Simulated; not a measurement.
A crystal relaxed with r2SCAN in a PAW code has space group P3m1 (No. 156) and a = 3.267 Å, c = 10.718 Å.

```
atom  site       x       y       z
  In    1a  0.0000  0.0000  0.9982
  Ga    1c  0.6667  0.3333  0.2595
  Ga    1c  0.6667  0.3333  0.7377
  Ga    1a  0.0000  0.0000  0.4985
  Xx    1c  0.6667  0.3333  0.0801
  Xx    1c  0.6667  0.3333  0.5560
  Xx    1a  0.0000  0.0000  0.3168
  Xx    1a  0.0000  0.0000  0.7951
```

The r2SCAN gap is direct at Γ: 1.07 eV. HSE06 gives a direct gap of 1.86 eV at Γ. Meshes: r2SCAN 12×12×4, HSE06 6×6×2.

Q: Which element is Xx?
A. As
B. Bi
C. N
D. P

A: C. Xx is N: InGa3N4 (P3m1) from a database of computed structures. Around In lie 4 N at 2.08–2.18 Å; around Ga lie 4 N at 1.92–1.98 Å; around Ga lie 4 N at 1.95–1.98 Å; around N lie 1 Ga at 1.92 Å and 3 In at 2.08 Å; around N lie 4 Ga at 1.95–1.98 Å; around N lie 3 Ga at 1.98 Å and 1 In at 2.18 Å.

Calculated for a static, non-magnetic cell.

No spin-orbit coupling is included; it can move band edges with weight on the heavy atoms by tenths of an eV.

The meshes of the hybrids are coarse, so their gaps aren't converged to the digits shown.

Time and hardware: 6 timed runs behind this (inputs of 8 atoms) needed 30 s to 5.1 min of wall time each (median 90 s), on 4 threads of Intel Xeon at 2.5 GHz (Skylake/Cascade Lake). Among them: r2SCAN single point, 42 s; r2SCAN relaxation, 2 min; HSE06 single point, 5.1 min. This isn't a like-for-like benchmark. The hosts were shared, and the program was a development build.
